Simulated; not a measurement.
Pressure series of NaCl (Fm-3m)

```yaml
crystal:
  lattice:
    - [2.80095, 2.80095, 0.00000]
    - [-2.80095, 2.80095, 0.00000]
    - [0.00000, 2.80095, 2.80095]
  atoms:
    - { symbol: Na, position: [0.00000, 0.00000, 0.00000] }
    - { symbol: Cl, position: [0.50000, 0.50000, 0.00000] }
```

This is the zero-pressure cell under PBEsol. Cell and atoms are relaxed by PAW (default files of the program, cutoff 420 eV, stress met within about 0.05 GPa) at each pressure, in this structure whether or not another phase would take over; P is the pressure reached, less that of this cell. Levels come from PBEsol, all-electron LAPW, scalar-relativistic; k mesh 8×8×8, fixed occupations, basis error target 0.5 meV/atom. Conduction levels are in eV over the valence top (at Γ), at fixed fractional wave vectors. Zone-centre phonons come from finite displacements by PAW, without the LO-TO term.

```csv
P (GPa),V/V₀,Γ,L,T1u TO (cm⁻¹)
-1.98,1.1009,4.676,6.938,126.6
0.00,1.0000,5.011,7.096,166.4
2.00,0.9360,5.273,7.198,194.8
4.00,0.8893,5.494,7.272,217.6
6.99,0.8372,5.780,7.353,245.7
10.00,?,?,?,?
15.00,0.7471,6.396,7.484,302.7
```

Problem. Fit the third-order Birch-Murnaghan equation to the rows shown.

Solution. With f = [(V₀/V)^(2/3) − 1]/2, the normalised pressure F = P/[3f(1 + 2f)^(5/2)] is 25.0 GPa at f = -0.0310, 26.5 GPa at f = 0.0225, 27.0 GPa at f = 0.0407, 27.5 GPa at f = 0.0629, 28.7 GPa at f = 0.1073. The line F = B₀[1 + (3/2)(B′ − 4)f] gives B₀ = 25.9 GPa and B′ = 4.7.

Problem. What are the volume deformation potentials and pressure coefficients of these levels at zero pressure?

Solution. 

| level | dE/dlnV (eV) | dE/dP = −(dE/dlnV)/B₀ (meV/GPa) | mean slope up to 2.0 GPa (meV/GPa) |
| --- | --- | --- | --- |
| Γ | -3.75 | 145.0 | 130.8 |
| L | -1.59 | 61.4 | 50.9 |

dE/dlnV is the slope of a cubic fit in ln V at V₀. The last column is read from two rows and shows how the slope bends with pressure. A level that another band crosses inside the range is left out of the tables.

Problem. What mode Grüneisen parameters follow?

Solution. γ = −d ln ω/d ln V at V₀ from a quadratic fit in ln V: T1u 2.57.

Problem. What belongs in the row at 10.00 GPa?

Solution. The fits give V/V₀ = 0.7972 and Γ = 6.031 eV. Computed: V/V₀ = 0.7972, Γ = 6.031, L = 7.413, T1u TO (cm⁻¹) = 269.5.

Keep in mind: no other phase was computed; many crystals of this kind change structure within this range, and rows or crossings beyond such a change describe a metastable lattice; the frozen-core PAW files of the relaxations were fitted under PBE, their cores solved anew for this functional; semilocal gaps are low, and the spacing of valleys can be off by tenths of an eV; levels are read at fixed fractional k, so an edge that moves off these points is missed.

Timing: 21 timed runs behind this took 4.2 to 7.9 s of wall time each (median 5.4 s), on one thread of Arm Neoverse V1. For example: PBEsol relaxation (7 runs, 2 atoms), 4.2 to 7.9 s each; PBEsol phonon run (7 runs), 4.7 to 7.2 s each. Launch command: `dft run input.yaml --threads 1 --pin off --max-ram 3072MiB --backend cpu --events-out ev --progress --plain --runs-dir out`. This isn't a like-for-like benchmark. The hosts were shared, so the times are rough. The program was a development build.
